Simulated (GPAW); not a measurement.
The system is Sn2Pt.

```
Pt Sn
1.0
     0.00000    3.21250    3.21250
     3.21250    0.00000    3.21250
     3.21250    3.21250    0.00000
Pt Sn
1 2
Direct
  0.00000 0.00000 0.00000
  0.75000 0.75000 0.75000
  0.25000 0.25000 0.25000
```

* Program: GPAW 26.7.0
* Task: single point
* Functional: PBE
* Potentials or basis: GPAW PAW data sets (gpaw-data 1.2.1)
* Cutoff: 600 eV
* Basis: pw
* k mesh: 7 × 7 × 7
* Occupations: fermi-dirac, width 0.05 eV
* Spin: no spin polarisation

On this cell: pressure 6.1 GPa; largest force zero by symmetry; band gap on the k mesh none (metal or under the smearing width).

The same run follows on a disturbed copy (atoms moved at random, drawn with an rms of 0.05 Å):

```
Pt Sn
1.0
     0.00000    3.21250    3.21250
     3.21250    0.00000    3.21250
     3.21250    3.21250    0.00000
Pt Sn
1 2
Direct
  0.00399 0.99779 0.99208
  0.74753 0.74484 0.75776
  0.24811 0.24053 0.26066
```

Q: What changes?

A: The energy (extrapolated to zero smearing) moves by +5.6 meV/atom; pressure 6.2 GPa; largest force 0.506 eV/Å; band gap on the k mesh none (metal or under the smearing width).

Forces in eV/Å, atoms in the order of the input:
```
Pt   0.312  0.278 -0.286
Sn  -0.160 -0.066  0.066
Sn  -0.152 -0.212  0.219
```

Stress tensor (GPa, compression positive):
```
 6.23  0.33 -0.32
 0.33  6.24 -0.03
-0.32 -0.03  6.24
```

Run times: of two timed runs behind this (PBE single point; inputs of 3 atoms), the shorter needed 29 s of wall time and the longer 3.7 min, on one thread of Intel Xeon Platinum 8488C (Sapphire Rapids). The hosts were shared, so the times are rough.
